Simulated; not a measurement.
## BaCd: what symmetry allows forces and stress to be

```xyz
2
Lattice="4.2520 0.0000 0.0000 0.0000 4.2520 0.0000 0.0000 0.0000 4.2520" Properties=species:S:1:pos:R:3 pbc="T T T"
Ba    0.0000    0.0000    0.0000
Cd    2.3510    2.1260    2.1260
```

Level of theory: DFT PBE, scalar-relativistic, plane waves, PAW.

Plane waves to 420 eV, a k mesh through Γ of 10×10×10 on the computed 2-atom cell and Gaussian smearing (0.10 eV); no spin polarisation.

This distorted cell has space group P4mm, with 8 operations.

**Question.** Without a calculation: in which directions can each atom feel a force?

**Answer.** A force must be left unchanged by every operation that keeps its atom in place, so it lies in the space that those operations leave fixed. Atoms that the group maps onto each other feel forces of one size.
| atom | site symmetry | operations at the site | equivalent to atom | allowed force (Cartesian) |
| --- | --- | --- | --- | --- |
| Ba1 | 4mm | 8 | 1 | along (1.00, 0.00, 0.00) |
| Cd2 | 4mm | 8 | 2 | along (1.00, 0.00, 0.00) |

That leaves 2 independent force components of 6, tied by 1 condition that the forces sum to zero, so 1 remains. A relaxation in this cell that keeps the symmetry moves the atoms in these directions alone.

**Question.** And the stress tensor?

**Answer.** It must be invariant under the point group, which leaves 2 independent components: yz, xz, xy vanish; yy = zz.

**Question.** Do the computed values obey this?

**Answer.** Yes. Forces (eV/Å):
```
Ba1  0.344  0.000  0.000
Cd2 -0.344  0.000  0.000
```

Stress (GPa, compression positive, xx yy zz yz xz xy): 0.29 0.50 0.50 0.00 0.00 0.00. The program imposes the same operations on density, forces and stress, so this confirms the analysis and is no independent test of the calculation.

The PBE single point behind this (2 atoms in its input) needed 19 s (wall time) on one thread (processor not recorded). The program was a development build.
